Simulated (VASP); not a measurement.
# WS₂: on-the-fly training of a machine-learned force field

WS₂, P6_3/mmc (no. 194), 24 atoms in the cell. PBE with D3(BJ), machine-learned force field (on-the-fly training); PAW potentials W, S (PBE set).

Atoms in the training cell: 24; Temperature the field is meant for (K): 700; Ensemble of the training: NVT, Langevin, temperature ramp.

## Input

INCAR:
```
PREC = Normal ; ENCUT = 340
EDIFF = 1E-6 ; ISMEAR = 0
SIGMA = 0.05 ; ALGO = Normal
LREAL = Auto ; LASPH = T
NELM = 80 ; NELMIN = 4
LWAVE = F ; LCHARG = F
GGA = PE ; IVDW = 12
KPAR = 4 ; NCORE = 2
IBRION = 0 ; NSW = 3000
POTIM = 2 ; TEBEG = 350
TEEND = 910 ; ISYM = 0
MDALGO = 3 ; LANGEVIN_GAMMA = 10 10
ISIF = 2 ; RANDOM_SEED = 741763 0 0
ML_LMLFF = T ; ML_MODE = train
NWRITE = 0 ; ML_MCONF = 600
ML_MB = 1200
```

KPOINTS:
```
k-points
0
Gamma
  2 2 1
```

POSCAR:
```
WS2
1.0
    6.360000000000      0.000000000000      0.000000000000
   -3.180000000000      5.507921568000      0.000000000000
    0.000000000000      0.000000000000     12.500000000000
W S
8 16
Direct
    0.318554555590      0.152239892588      0.748807864214
    0.343487503300      0.679042077380      0.750526590717
    0.823845215759      0.158117739252      0.753593979700
    0.850241504807      0.669638046339      0.744080022413
    0.166341253829      0.350762983333      0.250973835714
    0.149869903752      0.832421597084      0.244416515327
    0.658071964831      0.328017290028      0.246576095816
    0.671543607803      0.832646112491      0.247170729961
    0.341717814640      0.175706613485      0.367113487817
    0.325569513811      0.655982992071      0.374168854921
    0.821281699983      0.166892055365      0.374818148443
    0.824754480562      0.655251182641      0.373098286414
    0.148989694561      0.318570500575      0.876078971516
    0.162575353686      0.846081838377      0.878439620748
    0.649301543803      0.336297742281      0.869711760188
    0.667216177570      0.833808634105      0.865455537016
    0.329738022388      0.163880243138      0.129617602553
    0.326207502083      0.674706453174      0.119724930737
    0.825630141865      0.157511055090      0.131953910187
    0.851938753352      0.693156504621      0.128081198620
    0.179217244134      0.342491229242      0.622088264628
    0.173361184804      0.848043661155      0.623096556327
    0.668332196418      0.333102137629      0.627924239166
    0.662394261700      0.831673594102      0.626163430858
```

Commands:
```
cat potpaw_PBE.64/W/POTCAR potpaw_PBE.64/S/POTCAR > POTCAR
# POSCAR: the crystal's sites, moved at random by about 0.06 A along each axis
mpirun -np 8 vasp_std > vasp.out
cp ML_ABN ../ML_AB.train
```

## Result

- MD steps with a DFT calculation: 76
- MD steps: 3000
- Force error on the training data while learning (meV/Å): 21.1
- Energy error on the training data while learning (meV/atom): 0.241
- Last threshold of the force error (eV/Å): 0.0134

Errors on the training data as learning went on:

| MD step | Energy (meV/atom) | Forces (meV/Å) | Stress (kbar) |
|---|---|---|---|
| 1 | 0.196 | 91.7 | 115.07 |
| 3 | 0.341 | 116.0 | 0.13 |
| 5 | 0.163 | 47.2 | 0.09 |
| 7 | 0.113 | 32.3 | 0.12 |
| 9 | 0.062 | 29.7 | 0.19 |
| 11 | 0.071 | 28.2 | 0.30 |
| 13 | 0.105 | 27.6 | 0.34 |
| 73 | 0.163 | 27.3 | 0.50 |
| 587 | 0.162 | 22.9 | 0.48 |
| 1301 | 0.177 | 19.0 | 0.40 |
| 2100 | 0.205 | 19.0 | 0.42 |
| 2407 | 0.216 | 19.6 | 0.44 |
| 2852 | 0.232 | 20.6 | 0.44 |
| 3000 | 0.241 | 21.1 | 0.45 |

DFT calculations in each fifth of the run: 30, 4, 10, 14, 18.

ML_LOGFILE:
```
ML_LOGFILE 0.2.5

* MEMORY INFORMATION ********************

Estimated memory consumption for ML force field generation (MB):

Persistent allocations for force field  :    178.6
|
|-- CMAT for basis  :     26.2
|-- SINV for basis  :      6.6
|-- FMAT for basis  :    121.4
|-- DESC for basis  :      3.1
|-- DESC product matrix  :      3.3

Persistent allocations for ab initio data     :      1.3
|
|-- Ab initio data  :      1.3
|-- Ab initio data (new)  :      0.1

Temporary allocations for sparsification  :     62.4
|
|-- SVD matrices  :     62.3

Other temporary allocations  :     22.7
|
|-- Descriptors  :      5.7
|-- Regression  :     11.0
|-- Prediction  :      6.1

Total memory consumption  :    271.6

********************

* MACHINE LEARNING SETTINGS ********************

General settings
------------------------------------------------------------
Machine learning operation mode in strings (supertag)  :         train (I) ML_MODE
Machine learning operation mode  :             0     ML_ISTART
Machine learning force field type  :        kernel     ML_TYPE
Controls the verbosity of the output at each MD step when machine learning is used  :             1     ML_OUTPUT_MODE
[... 434 lines left out ...]

Program part                                         system clock (sec)       cpu time (sec)
---------------------------------------------------|--------------------|-------------------
Setup (file I/O, parameters,...)                   |              0.258 |              0.247
Descriptor and design matrix                       |              3.489 |              3.465
Sparsification of configurations                   |              0.521 |              0.517
Regression                                         |              0.885 |              0.879
Prediction                                         |             25.273 |             25.164
---------------------------------------------------|--------------------|-------------------
TOTAL                                              |             30.426 |             30.271

********************
```

Limits: These errors are on the data that the field was fitted to, not on fresh structures.

VASP 6.6.1 took 552 s on 8 cores (Intel Xeon 6975P-C (Granite Rapids)), a shared host.
